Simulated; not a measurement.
# CuO (Cccm) in the unnamed code: settings compared, part 2 of 2

unnamed code.

**5. Single point, RPBE, 10.61 Å³/atom (volume scaled by 0.96)**

Input file input.yaml:

```yaml
crystal:
  lattice:
    - [1.9640597285, -2.1244444051, 0.0]
    - [1.9640597285, 2.1244444051, 0.0]
    - [0.0, 0.0, 5.0862447552]
  atoms:
    - { symbol: Cu, position: [0.5, 0.0, 0.0] }
    - { symbol: Cu, position: [0.0, 0.5, 0.5] }
    - { symbol: O, position: [0.5, 0.5, 0.25] }
    - { symbol: O, position: [0.5, 0.5, 0.75] }
hamiltonian:
  xc: rpbe
  pseudopotentials: { kind: paw }
kpoints:
  mp_grid: { grid: [9, 9, 5] }
scf:
  occupations: { method: fermi_dirac, width: 0.05 }
output:
  forces: true
  stress: true
  eigenvalues: true
```

Command:

```console
> dft run input.yaml --threads 2 --pin off --max-ram 5632MiB --backend cpu --events-out ev --progress --plain --runs-dir out
```

Wall time 2 s (2 threads of Arm Neoverse V2, shared host); peak memory 0.35 GiB.

The run converged. Its results:

```
Free energy            : -14396.3046 eV
Pressure               : 13.9 GPa
Band gap on the k mesh : none (metal or under the smearing width)
```

Caveat: the pressure holds a Pulay correction of +0.6 GPa for the finite cutoff; the run has no spin polarisation; semilocal functionals often make such compounds metallic where correlation or magnetic order opens a gap, which also shifts bond lengths; the PAW data sets come from PBE, with cores solved anew for the run's functional, which leaves a small shift of forces and pressure.

**6. Single point, RPBE, 10.83 Å³/atom (volume scaled by 0.98)**

input.yaml: that of step 5 with these lines changed.

```diff
@@ -2,5 +2,5 @@
   lattice:
-    - [1.9640597285, -2.1244444051, 0.0]
-    - [1.9640597285, 2.1244444051, 0.0]
-    - [0.0, 0.0, 5.0862447552]
+    - [1.977605396, -2.1390962088, 0.0]
+    - [1.977605396, 2.1390962088, 0.0]
+    - [0.0, 0.0, 5.1213234137]
   atoms:
@@ -21 +21,5 @@
   eigenvalues: true
+  write_density: true
+  write_potential: true
+  elf: true
+  volumetric_format: npy
```

Potentials or basis: unnamed-code PAW.

Command:

```console
> dft run input.yaml --threads 2 --pin off --max-ram 5632MiB --backend cpu --events-out ev --progress --plain --runs-dir out
```

It took 2.8 s on 2 threads of Arm Neoverse V2, shared host; peak memory 0.36 GiB.

It converged, with:

```
Free energy            : -14396.3705 eV
Pressure               : 10.0 GPa
Band gap on the k mesh : none (metal or under the smearing width)
```

Caveat: the pressure holds a Pulay correction of +0.6 GPa for the finite cutoff; the run has no spin polarisation; semilocal functionals often make such compounds metallic where correlation or magnetic order opens a gap, which also shifts bond lengths; the PAW data sets come from PBE, with cores solved anew for the run's functional, which leaves a small shift of forces and pressure.

**7. Single point, RPBE, 11.05 Å³/atom**

input.yaml: that of step 6 with these lines changed.

```diff
@@ -2,5 +2,5 @@
   lattice:
-    - [1.977605396, -2.1390962088, 0.0]
-    - [1.977605396, 2.1390962088, 0.0]
-    - [0.0, 0.0, 5.1213234137]
+    - [1.990968, -2.15355, 0.0]
+    - [1.990968, 2.15355, 0.0]
+    - [0.0, 0.0, 5.155928]
   atoms:
```

Command:

```console
> dft run input.yaml --threads 2 --pin off --max-ram 5632MiB --backend cpu --events-out ev --progress --plain --runs-dir out
```

It took 2.8 s on 2 threads of Arm Neoverse V2, shared host; peak memory 0.36 GiB.

It converged, with:

```
Free energy            : -14396.4160 eV
Pressure               : 6.5 GPa
Band gap on the k mesh : none (metal or under the smearing width)
```

Caveat: the pressure holds a Pulay correction of +0.6 GPa for the finite cutoff; the run has no spin polarisation; semilocal functionals often make such compounds metallic where correlation or magnetic order opens a gap, which also shifts bond lengths; the PAW data sets come from PBE, with cores solved anew for the run's functional, which leaves a small shift of forces and pressure.

**8. Single point, RPBE, 11.27 Å³/atom (volume scaled by 1.02)**

input.yaml: that of step 7 with these lines changed.

```diff
@@ -2,5 +2,5 @@
   lattice:
-    - [1.990968, -2.15355, 0.0]
-    - [1.990968, 2.15355, 0.0]
-    - [0.0, 0.0, 5.155928]
+    - [2.0041536028, -2.1678123362, 0.0]
+    - [2.0041536028, 2.1678123362, 0.0]
+    - [0.0, 0.0, 5.1900742137]
   atoms:
```

Command:

```console
> dft run input.yaml --threads 2 --pin off --max-ram 5632MiB --backend cpu --events-out ev --progress --plain --runs-dir out
```

Wall time 2.9 s (2 threads of Arm Neoverse V2, shared host); peak memory 0.36 GiB.

The run converged. Its results:

| Property | Result |
| --- | --- |
| Free energy | -14396.4432 eV |
| Pressure | 3.4 GPa |
| Band gap on the k mesh | none (metal or under the smearing width) |

Caveat: the pressure holds a Pulay correction of +0.6 GPa for the finite cutoff; the run has no spin polarisation; semilocal functionals often make such compounds metallic where correlation or magnetic order opens a gap, which also shifts bond lengths; the PAW data sets come from PBE, with cores solved anew for the run's functional, which leaves a small shift of forces and pressure.

**9. Single point, RPBE, 11.50 Å³/atom (volume scaled by 1.04)**

input.yaml: that of step 8 with these lines changed.

```diff
@@ -2,5 +2,5 @@
   lattice:
-    - [2.0041536028, -2.1678123362, 0.0]
-    - [2.0041536028, 2.1678123362, 0.0]
-    - [0.0, 0.0, 5.1900742137]
+    - [2.0171679519, -2.1818894341, 0.0]
+    - [2.0171679519, 2.1818894341, 0.0]
+    - [0.0, 0.0, 5.2237769386]
   atoms:
@@ -21,5 +21 @@
   eigenvalues: true
-  write_density: true
-  write_potential: true
-  elf: true
-  volumetric_format: npy
```

Potentials or basis: unnamed-code PAW.

Command:

```console
> dft run input.yaml --threads 2 --pin off --max-ram 5632MiB --backend cpu --events-out ev --progress --plain --runs-dir out
```

Wall time 2.2 s (2 threads of Arm Neoverse V2, shared host); peak memory 0.35 GiB.

Results (log left out):

```yaml
Free_energy: -14396.4542 eV
Pressure: 0.6 GPa
Band_gap_on_the_k_mesh: none (metal or under the smearing width)
```

Caveat: the pressure holds a Pulay correction of +0.6 GPa for the finite cutoff; the run has no spin polarisation; semilocal functionals often make such compounds metallic where correlation or magnetic order opens a gap, which also shifts bond lengths; the PAW data sets come from PBE, with cores solved anew for the run's functional, which leaves a small shift of forces and pressure.

**10. Single point, RPBE, 11.72 Å³/atom (volume scaled by 1.06)**

input.yaml: that of step 9 with these lines changed.

```diff
@@ -2,5 +2,5 @@
   lattice:
-    - [2.0171679519, -2.1818894341, 0.0]
-    - [2.0171679519, 2.1818894341, 0.0]
-    - [0.0, 0.0, 5.2237769386]
+    - [2.0300165018, -2.1957871937, 0.0]
+    - [2.0300165018, 2.1957871937, 0.0]
+    - [0.0, 0.0, 5.2570503003]
   atoms:
@@ -21 +21,5 @@
   eigenvalues: true
+  write_density: true
+  write_potential: true
+  elf: true
+  volumetric_format: npy
```

Command:

```console
> dft run input.yaml --threads 2 --pin off --max-ram 5632MiB --backend cpu --events-out ev --progress --plain --runs-dir out
```

It took 2.9 s on 2 threads of Arm Neoverse V2, shared host; peak memory 0.36 GiB.

The run converged. Its results:

```yaml
Free_energy: -14396.4504 eV
Pressure: -1.9 GPa
Band_gap_on_the_k_mesh: none (metal or under the smearing width)
```

Caveat: the pressure holds a Pulay correction of +0.6 GPa for the finite cutoff; the run has no spin polarisation; semilocal functionals often make such compounds metallic where correlation or magnetic order opens a gap, which also shifts bond lengths; the PAW data sets come from PBE, with cores solved anew for the run's functional, which leaves a small shift of forces and pressure.

**11. Equation of state, RPBE**

This step only gathers the single runs of the series.

What came out:

```
Equilibrium volume                        : 11.55 Å³/atom
Bulk modulus at fixed shape and positions : 135 GPa
Pressure derivative of the bulk modulus   : 4.7
```

Energy against volume, from the lowest point:
| volume (Å³/atom) | energy (meV/atom) |
| --- | --- |
| 10.390 | 59.54 |
| 10.611 | 37.39 |
| 10.832 | 20.93 |
| 11.053 | 9.55 |
| 11.274 | 2.74 |
| 11.496 | 0.00 |
| 11.717 | 0.95 |

Caveat: the potentials were made for another functional, which shifts forces and pressure; the cell was scaled at fixed shape and fractional positions, which overstates the stiffness of a crystal with free parameters, most of all of layers and chains; the run has no spin polarisation.

**12. Band structure, PBE**

Input file input.yaml:

```yaml
crystal:
  lattice:
    - [1.990968, -2.15355, 0.0]
    - [1.990968, 2.15355, 0.0]
    - [0.0, 0.0, 5.155928]
  atoms:
    - { symbol: Cu, position: [0.5, 0.0, 0.0] }
    - { symbol: Cu, position: [0.0, 0.5, 0.5] }
    - { symbol: O, position: [0.5, 0.5, 0.25] }
    - { symbol: O, position: [0.5, 0.5, 0.75] }
hamiltonian:
  xc: pbe
  pseudopotentials: { kind: paw, source: jth }
kpoints:
  mp_grid: { grid: [9, 9, 5] }
  band_path:
    path:
      - [[0.0, 0.0, 0.0], [0.463677429, 0.463677429, 0.0], [0.0, 0.5, 0.0], [0.0, 0.5, 0.5], [0.463677429, 0.463677429, 0.5], [0.0, 0.0, 0.5], [0.0, 0.0, 0.0], [-0.5, 0.5, 0.0], [-0.463677429, 0.536322571, 0.0], [-0.463677429, 0.536322571, 0.5], [-0.5, 0.5, 0.5], [-0.5, 0.5, 0.0]]
      - [[0.0, 0.0, 0.5], [-0.5, 0.5, 0.5]]
    npoints: 14
scf:
  occupations: { method: fermi_dirac, width: 0.05 }
  n_extra_bands: 10
output:
  forces: true
  stress: true
  eigenvalues: true
  fatbands: false
```

Potentials or basis: JTH PAW.

Command:

```console
> dft run input.yaml --threads 2 --pin off --max-ram 5632MiB --backend cpu --events-out ev --progress --plain --runs-dir out
```

The program printed:

```text
Warning: the checks of this Cu dataset prove no rule for summing its radial tables, as where they were carried onto another mesh than they were made on, and Gregory's rule is taken, under which a leading mesh point left out moves its sums only by what lay on the interval it spanned. That does not make them correct, and they differ from Quantum ESPRESSO's on this file; a re-export a fraction of a mesh step off can move them. hamiltonian.pseudopotentials.radial_quadrature: simpson_from_first_knot sums it by `pw.x`'s rule; on a PAW file no value gives `pw.x`'s numbers. What more to know: hamiltonian.pseudopotentials.radial_quadrature, in the input reference
[... 74 lines left out ...]
  k-point 2: bands = ["-100.2195", "-100.2194", "-57.7104", "-57.7104", "-57.6751", "-57.6733", "-57.3784", "-57.3783", "-6.9151", "-6.5199", "5.8100", "7.1075", "7.1604", "7.2321", "8.6765", "8.6811", "9.0865", "9.2077", "10.1813", "10.1887", "10.2024", "10.3328", "10.8585", "10.9090", "12.6628", "12.7465", "15.4520", "16.5314", "23.0529", "25.1174", "26.3450", "27.0677", "27.4789", "27.5205", "28.1683"]
  k-point 74: bands = ["-100.2183", "-100.2183", "-57.7215", "-57.7207", "-57.6724", "-57.6720", "-57.3871", "-57.3866", "-6.0587", "-5.9018", "6.2679", "6.6401", "6.7059", "7.0819", "7.1739", "7.3786", "9.5497", "9.7874", "10.1729", "10.2004", "10.5015", "10.5116", "11.0700", "11.1117", "11.6965", "12.4456", "16.0610", "17.2468", "22.4528", "22.7125", "24.1505", "24.6045", "27.0113", "27.3198", "28.7844"]
```

bands.tsv:

```text
# k_distance	band_0	band_1	band_2	band_3	band_4	band_5	band_6	band_7	band_8	band_9	band_10	band_11	band_12	band_13	band_14	band_15	band_16	band_17	band_18	band_19	band_20	band_21	band_22	band_23	band_24	band_25	band_26	band_27	band_28	band_29	band_30	band_31	band_32	band_33	band_34
[... 191 lines left out ...]
10.497408	-112.723236	-112.723236	-70.226380	-70.226380	-70.177077	-70.177077	-69.892027	-69.892027	-18.463099	-18.463099	-5.947859	-5.947859	-5.603590	-5.603590	-5.416717	-5.416717	-2.863619	-2.863619	-2.318879	-2.318879	-1.884193	-1.884193	-1.387648	-1.387648	-0.480417	-0.480417	4.019612	4.019612	10.067459	10.067459	11.863466	11.863466	15.364613	15.364613	16.336426
```

Wall time 21 s (2 threads of Arm Neoverse V2, shared host); peak memory 0.89 GiB.

What came out:

```yaml
Free_energy: -14381.1071 eV
Pressure: 1.7 GPa
Band_gap_on_the_k_mesh: none (metal or under the smearing width)
```

Levels at the corners of the path, in eV from the Fermi level:
```csv
point,band 23,band 24,band 25,band 26,band 27,band 28
Γ,-2.27,-1.88,0.60,0.78,1.41,6.10
X,-1.54,-1.23,-1.21,1.13,2.31,6.98
S,-1.54,-1.50,0.24,0.48,3.66,5.90
R,-1.98,-1.78,-0.14,0.69,4.31,5.89
A,-1.41,-1.41,-0.47,-0.47,4.07,4.07
Z,-1.54,-1.54,0.13,0.13,3.48,3.48
Γ,-2.27,-1.88,0.60,0.78,1.41,6.10
Y,-1.57,-1.19,-1.14,1.15,2.16,7.19
X1,-1.54,-1.23,-1.21,1.13,2.31,6.98
A1,-1.41,-1.41,-0.47,-0.47,4.07,4.07
T,-1.39,-1.39,-0.48,-0.48,4.02,4.02
Y,-1.57,-1.19,-1.14,1.15,2.16,7.19
Z,-1.54,-1.54,0.13,0.13,3.48,3.48
T,-1.39,-1.39,-0.48,-0.48,4.02,4.02
```

Caveat: the run has no spin polarisation; semilocal functionals often make such compounds metallic where correlation or magnetic order opens a gap, which also shifts bond lengths. With open d or f shells a metallic result of PBE can be an artefact of self-interaction; +U or a hybrid may open a gap.

**13. Overview**

| task | level | potentials or basis | k mesh | cutoff (eV) | points for each segment of the path | gap on the mesh (eV) | pressure (GPa) |
| --- | --- | --- | --- | --- | --- | --- | --- |
| density of states | PBE | unnamed-code PAW | 9 × 9 × 5 | 420 | - | none | 1.4 |
| phonons | PBEsol | unnamed-code PAW | 8 × 8 × 5 | 420 | - | none | - |
| equation of state | RPBE | unnamed-code PAW | 9 × 9 × 5 | 420 | - | - | - |
| band structure | PBE | JTH PAW | 9 × 9 × 5 | 1380 | 14 | none | 1.7 |

Alike in all rows: no spin polarisation; cell as given; smearing fermi-dirac 0.05 eV.

Caveats: the run has no spin polarisation; semilocal functionals often make such compounds metallic where correlation or magnetic order opens a gap, which also shifts bond lengths (some runs); the PAW data sets come from PBE, with cores solved anew for the run's functional, which leaves a small shift of forces and pressure (some runs); the potentials were made for another functional, which shifts forces and pressure (some runs); the cell was scaled at fixed shape and fractional positions, which overstates the stiffness of a crystal with free parameters, most of all of layers and chains (some runs).

Total energies depend on the potentials used, so only differences within one code and one set of settings carry meaning.
